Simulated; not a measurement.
Density of states of AgBiSe2

```
CELL_PARAMETERS angstrom
2.08586 1.20427 6.58492
-2.08586 1.20427 6.58492
0.00000 -2.40854 6.58492
ATOMIC_POSITIONS crystal
Ag 0.00000 0.00000 0.00000
Bi 0.50000 0.50000 0.50000
Se 0.25379 0.25379 0.25379
Se 0.74621 0.74621 0.74621
```

The cell is the one relaxed in the Materials Project (mp-27916), not relaxed further here; entries there can be hypothetical.

No spin–orbit coupling, which matters for the heavy atoms here.

Computed with DFT, LDA, all-electron LAPW, scalar-relativistic.

The runs use a Γ-centred 9×9×9 k mesh, Fermi–Dirac smearing of 0.02 eV, basis error target 0.5 meV/atom, no spin polarisation.

Q: Which of the resolved shells contributes most in the top eV of the valence band?

A: Se 4p, with 70 % of all states there; Ag 4d follows with 15 %.

Q: Where is the centre of the filled Ag 4d states between -14 eV and the top of the filled states?

A: -3.52 eV from the valence-band top.

Q: Tabulate the density of states.

A: States per eV and cell, averaged over 0.6 eV, from -12.9 to 6.7 eV, with energies (bin centres) from the valence-band top; empty bins are left out. The partial columns, the largest 4 alone, are projections on Löwdin-orthogonalised atomic shells (those that the program's projection atoms carry: the occupied ones and, for some elements, an empty d or f shell; other empty shells have no column), summed over atoms of an element. Weights on diffuse s and p shells depend on that basis and aren't pure angular character.
```csv
E (eV),total,Se 4p,Ag 4d,Bi 6p,Se 4s
-12.7,4.36,0.03,0.05,0.32,3.73
-10.9,1.33,0.15,0.01,0.00,0.17
-10.3,1.26,0.13,0.01,0.01,0.30
-9.7,0.73,0.07,0.00,0.00,0.23
-9.1,0.01,0.00,0.00,0.00,0.00
-5.5,0.80,0.42,0.09,0.24,0.01
-4.9,3.15,1.55,0.69,0.71,0.03
-4.3,6.05,2.01,3.25,0.51,0.04
-3.7,7.06,1.32,5.32,0.20,0.04
-3.1,6.67,1.51,4.42,0.44,0.07
-2.5,3.70,1.80,1.13,0.56,0.06
-1.9,3.14,1.93,0.53,0.45,0.06
-1.3,2.81,1.90,0.44,0.25,0.05
-0.7,2.72,1.89,0.43,0.18,0.04
-0.1,0.58,0.41,0.08,0.02,0.01
0.5,0.28,0.04,0.00,0.15,0.03
1.1,2.11,0.49,0.02,1.02,0.12
1.7,1.52,0.43,0.02,0.77,0.05
2.3,3.20,1.05,0.05,1.68,0.06
2.9,2.46,0.94,0.05,1.19,0.03
3.5,0.44,0.18,0.01,0.20,0.00
4.1,0.49,0.12,0.00,0.04,0.02
4.7,3.07,0.57,0.01,0.26,0.03
5.3,2.70,0.36,0.00,0.18,0.01
5.9,1.22,0.06,0.00,0.03,0.00
6.5,2.60,0.08,0.00,0.04,0.00
```

Run time: the run behind this (4 atoms in its input) needed 3.6 min of wall time on one thread (processor not recorded). The command was `dft run input.yaml --threads 1 --pin off --max-ram 3072MiB --backend cpu --events-out ev --progress --plain --runs-dir out`. The program was a development build.
